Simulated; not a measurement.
All numbers below come from an electronic-structure code, DFT, PBE, PAW with the program's default frozen-core files, scalar-relativistic.

Fixed geometries (conventional cell, sites, source; prototypes and MP cells may be hypothetical) and settings:

Gd2SeO2: P-3m1, a = 3.87 Å, b = 3.87 Å, c = 6.85 Å, α = 90.00°, β = 90.00°, γ = 120.00°; Gd 2d (0.333 0.667 0.290), Se 1a (0.000 0.000 0.000), O 2d (0.333 0.667 0.620); COD 2310835, reported; 10×10×5 k mesh, smearing 0.05 eV, cell moment 14.0 μB from parallel starts
SnSe: Cmcm, a = 4.31 Å, b = 11.71 Å, c = 4.32 Å, α = 90.00°, β = 90.00°, γ = 90.00°; Sn 4c (0.500 0.620 0.250), Se 4c (0.500 0.856 0.250); COD 9008296, measured, may be off; 7×7×6 k mesh, smearing 0.03 eV, no spin
La2SeO2: P-3m1, a = 4.07 Å, b = 4.07 Å, c = 7.12 Å, α = 90.00°, β = 90.00°, γ = 120.00°; La 2d (0.333 0.667 0.290), Se 1a (0.000 0.000 0.000), O 2d (0.333 0.667 0.620); COD 2310832, reported; 6×6×3 k mesh, smearing 0.03 eV, no spin
Sb2Se3: P-3m1, a = 4.07 Å, b = 4.07 Å, c = 10.53 Å, α = 90.00°, β = 90.00°, γ = 120.00°; Sb 2d (0.333 0.667 0.180), Se 1a (0.000 0.000 0.000), Se 2d (0.333 0.667 0.673); La2O3 type, relaxed by us; 8×8×5 k mesh, smearing 0.03 eV, no spin

Semilocal functionals without a Hubbard term describe localised f shells poorly; where the shell is localised, the real material differs.

Semilocal functionals give too small gaps and can close them; gaps under 0.4 eV may also close off the mesh.

Spin–orbit coupling is left out, though it moves levels of the heavy atoms by tenths of an eV or more.

The table gives the Bader charge on Se.

| compound | charge | gap |
| --- | --- | --- |
| Gd2SeO2 (P-3m1) | -1.25 e | 1.37 eV |
| SnSe (Cmcm) | -0.84 e | 0.36 eV |
| La2SeO2 (P-3m1) | -1.25 e | 2.41 eV |
| Sb2Se3 (P-3m1, site d) | ? | 0.41 eV |
| Sb2Se3 (P-3m1, site a) | ? | 0.41 eV |

Task: Fill in "charge" for the row "Sb2Se3 (P-3m1, site d)".

Result: -0.57 e.

Task: Fill in "charge" for the row "Sb2Se3 (P-3m1, site a)".

Result: -0.73 e.

Timing: 4 timed runs behind this (inputs of 4 to 5 atoms) took 29 to 33 s of wall time each, on 1 to 2 threads of Arm Neoverse V2 (where recorded). Some hosts were shared with other jobs. The program was a development build.
